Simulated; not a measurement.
Input and command of a calculation (plane waves; scalar-relativistic PAW potentials unless the input names others):

```yaml
crystal:
  lattice:
    - [4.4163379597, 0.0, 0.0]
    - [0.0, 4.4163379597, 0.0]
    - [0.0, 0.0, 5.7567973508]
  atoms:
    - { symbol: "N", position: [0.9117845961, 0.9117845961, 0.0] }
    - { symbol: "N", position: [0.5882154039, 0.4117845961, 0.5] }
    - { symbol: "N", position: [0.0882154039, 0.0882154039, 0.0] }
    - { symbol: "N", position: [0.4117845961, 0.5882154039, 0.5] }
basis:
  ecutwfc: 420
kpoints:
  mp_grid: { grid: [6, 6, 4] }
hamiltonian:
  xc: pbe
scf:
  occupations: { method: gaussian, width: 0.02 }
  mixing: { algorithm: anderson, beta: 0.001, ndim: 1 }
  max_iter: 50
output:
  forces: true
  eigenvalues: true
  stress: true
```

```bash
dft run input.yaml --threads 1 --pin off --max-ram 2560MiB --backend cpu --events-out ev --progress --plain --runs-dir out
```

Abridged log:
```
Basis set: ecut = 420 eV, 2203 PW (Γ), exchange–correlation on 60×60×80 points (8 copies of the dense FFT grid, shifted against one another)
Bands: 14, of which v1, the nominal top of the filled ones, is band 10 counted from 1 (9 counted from 0)
Symmetry: 16 space group operations
k-points: 30 of 144
SCF iter   1: F=—  HF=-1536.091809 eV  |F-HF|=—  |Δ(HF+E_count)|=         —  Δρ=4.99e-3  dr2=2.83e-2  ethr=1.77e-3  ⟨swp⟩=5.2  Hψ=2306  notcnv=0
SCF iter   2: F=—  HF=-1536.091864 eV  |F-HF|=—  |Δ(HF+E_count)|=   5.52e-5  Δρ=4.97e-3  dr2=2.81e-2  ethr=1.41e-4  ⟨swp⟩=1.0  Hψ=660  notcnv=0
SCF iter   3: F=—  HF=-1536.091874 eV  |F-HF|=—  |Δ(HF+E_count)|=   1.02e-5  Δρ=4.98e-3  dr2=2.80e-2  ethr=1.41e-4  ⟨swp⟩=1.0  Hψ=420  notcnv=0
SCF iter   4: F=—  HF=-1536.091897 eV  |F-HF|=—  |Δ(HF+E_count)|=   2.24e-5  Δρ=4.96e-3  dr2=2.79e-2  ethr=1.40e-4  ⟨swp⟩=1.0  Hψ=420  notcnv=0
SCF iter   5: F=—  HF=-1536.091922 eV  |F-HF|=—  |Δ(HF+E_count)|=   2.50e-5  Δρ=4.96e-3  dr2=2.79e-2  ethr=1.40e-4  ⟨swp⟩=1.0  Hψ=420  notcnv=0
SCF iter   6: F=—  HF=-1536.091948 eV  |F-HF|=—  |Δ(HF+E_count)|=   2.60e-5  Δρ=4.95e-3  dr2=2.78e-2  ethr=1.39e-4  ⟨swp⟩=1.0  Hψ=420  notcnv=0
SCF iter   7: F=—  HF=-1536.091975 eV  |F-HF|=—  |Δ(HF+E_count)|=   2.68e-5  Δρ=4.95e-3  dr2=2.77e-2  ethr=1.39e-4  ⟨swp⟩=1.0  Hψ=420  notcnv=0
SCF iter   8: F=—  HF=-1536.092001 eV  |F-HF|=—  |Δ(HF+E_count)|=   2.60e-5  Δρ=4.93e-3  dr2=2.77e-2  ethr=1.39e-4  ⟨swp⟩=1.0  Hψ=420  notcnv=0
   ...
SCF iter  29: F=—  HF=-1536.092618 eV  |F-HF|=—  |Δ(HF+E_count)|=   2.08e-5  Δρ=4.81e-3  dr2=2.63e-2  ethr=1.32e-4  ⟨swp⟩=1.0  Hψ=420  notcnv=0
SCF iter  30: F=—  HF=-1536.092672 eV  |F-HF|=—  |Δ(HF+E_count)|=   5.44e-5  Δρ=4.80e-3  dr2=2.62e-2  ethr=1.31e-4  ⟨swp⟩=1.0  Hψ=420  notcnv=0
SCF iter  31: F=—  HF=-1536.093143 eV  |F-HF|=—  |Δ(HF+E_count)|=   4.71e-4  Δρ=4.80e-3  dr2=2.62e-2  ethr=5.00e-6  ⟨swp⟩=1.8  Hψ=1330  notcnv=0
Mixer restart at iter 31: flushing history
iteration 31: the SCF's residuals had fallen too slowly under its mixing. It goes on by minimising its free energy, and can end on another state than longer mixing would; under `scf.algorithm: density_mixing` no SCF does so, but by `scf.convergence.dm_fallback`
SCF iter  32: F=—  HF=-1536.110607 eV  |F-HF|=—  |Δ(HF+E_count)|=   1.75e-2  Δρ=3.88e-3  dr2=1.54e-2  ethr=5.00e-6  ⟨swp⟩=2.2  Hψ=3756  notcnv=0
SCF iter  33: F=—  HF=-1536.104139 eV  |F-HF|=—  |Δ(HF+E_count)|=   6.47e-3  Δρ=2.27e-4  dr2=3.06e-5  ethr=5.00e-6  ⟨swp⟩=2.2  Hψ=2356  notcnv=0
SCF iter  34: F=—  HF=-1536.104126 eV  |F-HF|=—  |Δ(HF+E_count)|=   1.31e-5  Δρ=2.64e-5  dr2=6.32e-7  ethr=1.53e-7  ⟨swp⟩=2.0  Hψ=1630  notcnv=0
SCF iter  35: F=-1536.104126 eV  HF=-1536.104126 eV  |F-HF|=2.63e-10  |Δ(HF+E_count)|=   3.17e-7  Δρ=1.78e-6  dr2=1.10e-9  ethr=5.00e-10  ⟨swp⟩=3.5  Hψ=1547  notcnv=0
SCF iter  36: F=-1536.104126 eV  HF=-1536.104126 eV  |F-HF|=2.63e-10  |Δ(HF+E_count)|=  6.82e-13  Δρ=1.78e-6  dr2=1.10e-9  ethr=5.52e-12  ⟨swp⟩=1.9  Hψ=1686  notcnv=0
SCF 1 converged in 36 iterations: F = -1536.104126 eV  dr2 = 1.10e-9
SCF converged after 36 iterations
Free energy (F): -1536.104126 eV
Harris-Foulkes:  -1536.104126 eV  (|F-HF|=2.63e-10)
Internal energy: -1536.104126 eV  (E = F + TS)
E sigma→0 (E₀):  -1536.104126 eV
Fermi energy:    -2.865065 eV
--- Forces (eV/Å), atoms counted from 1 ---
  atom   1  N     -0.00408814    -0.00408814     0.00000000
  atom   2  N      0.00408814    -0.00408814     0.00000000
  atom   3  N      0.00408814     0.00408814     0.00000000
  atom   4  N     -0.00408814     0.00408814     0.00000000
--- Stress (GPa, compression-positive) ---
        0.049590       0.000000       0.000000
        0.000000       0.049590       0.000000
        0.000000       0.000000       0.033609
  P = ⅓ Tr σ = 0.0443 GPa (0.443 kbar)
```

One setting here is unusual or wrong in general: mixing far too weak (scf.mixing: not typed → {"algorithm": "anderson", "beta": 0.001, "ndim": 1}). For this cell it did little harm to the result: the run converged in 36 SCF iterations with an energy at zero smearing within 0.01 meV/atom of the reference's, pressure 0.04 GPa, largest force 0.006 eV/Å, gap on the mesh 7.37 eV. A reference run on usual settings, whose relaxation ended at this geometry, converged, and the end of its own relaxation has pressure 0.04 GPa, largest force 0.006 eV/Å, gap on the mesh 7.37 eV.

Time: 11 s on 1 thread of Intel(R) Xeon(R) Platinum 8259CL CPU @ 2.50GHz (Skylake/Cascade Lake), with other jobs on the host, peak memory 0.43 GiB.